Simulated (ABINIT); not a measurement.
The system is SmSb.

```
CELL_PARAMETERS angstrom
0.00000 3.13400 3.13400
3.13400 0.00000 3.13400
3.13400 3.13400 0.00000
ATOMIC_POSITIONS crystal
Sm 0.50000 0.50000 0.50000
Sb 0.00000 0.00000 0.00000
```

* Program: ABINIT 10.8.3 (patched build)
* Task: relaxation of cell and atoms
* Functional: LDA
* Potentials or basis: JTH PAW LDA v2.0
* Cutoff: 544 eV
* k mesh: 5 × 5 × 5
* Occupations: fermi-dirac, width 0.05 eV
* Spin: collinear spin, ferromagnetic start
* Starting moments: [5.0, 0.0] μB

At the start: pressure -1.1 GPa; volume 30.78 Å³/atom.

Task: Where does the relaxation end?

Result: Over 4 steps the energy falls by 2.2 meV/atom and the volume is 30.14 Å³/atom (-2.1 %); space group Fm-3m (No. 225, to 0.05 Å); moment 5.39 μB per cell.

The path:
```tsv
step	energy change (eV)	largest force (eV/Å)	pressure (GPa)	volume (Å³)
1	0.0000	0.0000	-1.06	61.56
2	-0.0012	0.0000	-0.90	61.37
3	-0.0043	0.0000	0.02	60.25
4	-0.0043	0.0000	0.00	60.28
```

Final structure:
```
CELL_PARAMETERS angstrom
0.00000 3.11203 3.11203
3.11203 0.00000 3.11203
3.11203 3.11203 0.00000
ATOMIC_POSITIONS crystal
Sm 0.50000 0.50000 0.50000
Sb 0.00000 0.00000 0.00000
```

Caveat: the magnetic or orbital state may not be the lowest; without U or exact exchange the f levels are misplaced, which can close gaps and shift moments and volumes.

Cost: the LDA cell relaxation behind this (2 atoms in its input) took 4.7 min of wall time on one thread of Intel Xeon Platinum 8488C (Sapphire Rapids). The command was `abinit run.abi > log 2>&1`. The host was shared with other jobs.
